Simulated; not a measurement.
GaCo:

```
CELL_PARAMETERS angstrom
2.87800 0.00000 0.00000
0.00000 2.87800 0.00000
0.00000 0.00000 2.87800
ATOMIC_POSITIONS crystal
Ga 0.50000 0.50000 0.50000
Co 0.00000 0.00000 0.00000
```

Program: an electronic-structure code. Alike in all runs: task single point; level PBE; potentials or basis built-in PAW; cell as given; k mesh 8 × 8 × 8; cutoff (eV) 420; smearing fermi-dirac 0.05 eV.

Order these runs on this cell by their pressure, lowest first.
A. spin collinear, ferromagnetic start; fixed moment (μB) 1.0
B. spin collinear, ferromagnetic start; fixed moment (μB) 1.5
C. spin collinear, ferromagnetic start; fixed moment (μB) 3.0
D. spin collinear, program default start; fixed moment (μB) 0.0
E. spin collinear, ferromagnetic start; fixed moment (μB) 4.0

D (0.8 GPa), A (5.4 GPa), B (10.0 GPa), C (36.8 GPa), E (56.8 GPa).

Caveats: the total moment is fixed, so each spin has its own Fermi level; the thresholds are loose for stress; the pressure on the cell as given is tens of GPa (some runs).

Timing: 5 timed runs behind this (PBE single point; inputs of 2 atoms) took 1.7 to 2.6 s of wall time each (median 2.1 s), on 2 threads of AMD EPYC 7R43 (Zen 3). The hosts were shared, and the program was a development build.
